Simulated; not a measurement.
# CaSi2

Method: PBE, scalar-relativistic; no spin polarisation; PAW, 420 eV, Γ-centred 10×10×8 mesh, 0.05 eV Gaussian smearing. The datasets are the program's generated set soft_2.

```cif
data_structure
_symmetry_space_group_name_H-M 'P-3m1'
_symmetry_Int_Tables_number 164
_cell_length_a 3.8933
_cell_length_b 3.8933
_cell_length_c 4.9329
_cell_angle_alpha 90.000
_cell_angle_beta 90.000
_cell_angle_gamma 120.000
_cell_volume 64.75
loop_
_atom_site_label
_atom_site_type_symbol
_atom_site_symmetry_multiplicity
_atom_site_Wyckoff_symbol
_atom_site_fract_x
_atom_site_fract_y
_atom_site_fract_z
_atom_site_occupancy
Ca1 Ca 1 a 0.00000 0.00000 0.00000 1
Si1 Si 2 d 0.33333 0.66667 0.41410 1
```

The chain of runs began from a cell as deposited in COD, expanded in volume. The relaxation kept the space group but changed the cell's proportions, one axis by 4 % at equal volume, so the results may not describe the measured structure. The database's entry of this formula in the relaxed cell's space group, P-3m1, has axes of 3.850 × 3.850 × 5.200 Å and 22.25 Å³/atom (1990), the relaxed one 3.893 × 3.893 × 4.933 Å and 21.58.

The cell above was scaled in volume, and shape and atoms were relaxed at each volume within its symmetry. Energies are counted from the cell above.

```tsv
V (Å³/atom)	ΔE (meV/atom)	P from the stress (GPa)
20.721	6.42	2.50
21.153	1.51	1.18
21.585	0.00	-0.03
22.016	1.58	-1.12
22.448	5.97	-2.12
```

Problem. Do the energies and the pressures agree? Compare −ΔE/ΔV between neighbouring points (1 meV/Å³ = 0.1602 GPa) with the mean of their pressures.

Solution. 
```tsv
interval (Å³/atom)	−ΔE/ΔV (GPa)	mean P (GPa)
20.72 to 21.15	1.8	1.8
21.15 to 21.58	0.6	0.6
21.58 to 22.02	-0.6	-0.6
22.02 to 22.45	-1.6	-1.6
```
They differ by 0.01 GPa at most.

Problem. What do the two routes give for V0, B0 and B0′?

Solution. A third-order Birch–Murnaghan fit of the energies: V0 = 21.57 Å³/atom, B0 = 57 GPa, B0′ = 3.8. A polynomial of P in ln V, with B = −dP/d ln V at P = 0: V0 = 21.57 Å³/atom, B0 = 58 GPa, B0′ = 3.7.

B0·V0 = 57.4 GPa × 21.57 Å³ = 7.73 eV/atom sets the scale: near the minimum ΔE ≈ ½ B0 V0 x², with x = V/V0 − 1, and a pressure of 0.6 GPa squeezes the volume by about 1 %. At the ends of the curve: x = −3.9 % predicts 6.0 meV/atom and the run gives 6.4; x = +4.1 % predicts 6.4 meV/atom and the run gives 6.0. Compression costs more and expansion less than the parabola says, since the crystal stiffens as it shrinks; B0′ measures that. The run is a metal.

Wall time of the runs with 3 atoms in the input, where recorded: PBE fixed-volume relaxation (4 runs), 5.4 to 5.8 s each; PBE single point, 12 s. They ran on 4 threads of Arm Neoverse V2. Launch command: `dft run input.yaml --threads 4 --pin off --max-ram 7168MiB --backend cpu --events-out ev --progress --plain --runs-dir out`. Each time covers all that its run computed. The hosts were shared, and the program was a development build.
